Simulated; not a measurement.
**MnO: no result**

MnO is taken as an experimental structure (space group Fm-3m), 2 atoms in the cell. The computed pressure is over 10 GPa in size, so the cell is far from the computed equilibrium volume. Source: COD entry 1010393, which need not be the ambient phase.

Computed with a development build ahead of 0.2.0, DFT, PBE, PAW, plane waves, scalar-relativistic.

```yaml
crystal:
  lattice:
    - [0.0, 2.204, 2.204]
    - [2.204, 0.0, 2.204]
    - [2.204, 2.204, 0.0]
  atoms:
    - { symbol: Mn, position: [0.0, 0.0, 0.0] }
    - { symbol: O, position: [0.5, 0.5, 0.5] }
hamiltonian:
  xc: pbe
  pseudopotentials: { kind: paw }
basis:
  ecutwfc: 420
kpoints:
  mp_grid: { grid: [8, 8, 8] }
scf:
  occupations: { method: fermi_dirac, width: 0.1 }
  lower_state_search: "off"
  algorithm: density_mixing
  max_iter: 50
  mixing: { algorithm: anderson, ndim: 1, beta: 1.0, preconditioner: kerker }
output:
  forces: true
  stress: true
```

The starting density is a sum of atomic densities corrected by a trained network, so it is already close to self-consistency.

A semilocal functional without U tends to delocalise d and f electrons, and can give a metal where the real compound is an insulator. Spin is off, though the compound may be magnetic.

The run was started with:
```sh
dft run input.yaml --threads 2 --pin off --max-ram 5120MiB --backend cpu --events-out ev --progress --plain --runs-dir out
```

Wall time and machine: 6 s on 2 threads of Arm Neoverse V1, on a shared host, peak memory 0.24 GiB.

```json
{"iteration": "1", "Harris–Foulkes energy + 4465 (eV)": "0.7629", "density residual (eV)": "6.06e-04"}
{"iteration": "2", "Harris–Foulkes energy + 4465 (eV)": "0.7625", "density residual (eV)": "7.99e-04"}
{"iteration": "3", "Harris–Foulkes energy + 4465 (eV)": "0.7620", "density residual (eV)": "3.60e-03"}
{"iteration": "4", "Harris–Foulkes energy + 4465 (eV)": "0.7596", "density residual (eV)": "1.73e-02"}
{"iteration": "5", "Harris–Foulkes energy + 4465 (eV)": "0.7484", "density residual (eV)": "8.45e-02"}
{"iteration": "6", "Harris–Foulkes energy + 4465 (eV)": "0.6949", "density residual (eV)": "3.77e-01"}
{"iteration": "10", "Harris–Foulkes energy + 4465 (eV)": "-88.5261", "density residual (eV)": "3.10e+02"}
{"iteration": "14", "Harris–Foulkes energy + 4465 (eV)": "-502.2467", "density residual (eV)": "9.09e+02"}
{"iteration": "18", "Harris–Foulkes energy + 4465 (eV)": "-527.7833", "density residual (eV)": "9.45e+02"}
{"iteration": "19", "Harris–Foulkes energy + 4465 (eV)": "-335.0994", "density residual (eV)": "9.43e+02"}
{"iteration": "23", "Harris–Foulkes energy + 4465 (eV)": "-336.2405", "density residual (eV)": "9.44e+02"}
{"iteration": "28", "Harris–Foulkes energy + 4465 (eV)": "-526.6760", "density residual (eV)": "9.44e+02"}
{"iteration": "32", "Harris–Foulkes energy + 4465 (eV)": "-526.6742", "density residual (eV)": "9.44e+02"}
{"iteration": "37", "Harris–Foulkes energy + 4465 (eV)": "-336.1173", "density residual (eV)": "9.44e+02"}
{"iteration": "41", "Harris–Foulkes energy + 4465 (eV)": "-336.1167", "density residual (eV)": "9.44e+02"}
{"iteration": "46", "Harris–Foulkes energy + 4465 (eV)": "-526.6729", "density residual (eV)": "9.44e+02"}
{"iteration": "47", "Harris–Foulkes energy + 4465 (eV)": "-336.1175", "density residual (eV)": "9.44e+02"}
{"iteration": "48", "Harris–Foulkes energy + 4465 (eV)": "-526.6711", "density residual (eV)": "9.44e+02"}
{"iteration": "49", "Harris–Foulkes energy + 4465 (eV)": "-336.1222", "density residual (eV)": "9.44e+02"}
{"iteration": "50", "Harris–Foulkes energy + 4465 (eV)": "-526.3216", "density residual (eV)": "9.44e+02"}
```

The run ends with: did not converge after 50 iterations: dr2 = 9.44e2 (threshold 1.00e-7), under the density mixer `anderson` [...]

Question: What is going wrong, and which changes make it converge?

Answer: The run falls into a cycle of 2 steps and the residual stays around 9e+02 eV: the energy estimate swings by 190 eV, as each step overshoots and the next one undoes it. The setting at fault is “linear mixing, β 1.0, Kerker”: with the default settings (MSR1 mixing, preconditioner none) the same cell converges in 6 iterations, with no gap on the k-mesh. Simple mixing is stable only while β stays under 2 divided by the largest eigenvalue of the (preconditioned) dielectric matrix; here it overshoots. Changes that cure it: mixing history raised to 8 (6 iterations); a switch to direct minimisation allowed after 20 iterations, with a limit of 50 (29 iterations); β lowered to 0.25 (18 iterations). No help: preconditioner removed (cycles, last residual 5e+03 eV).
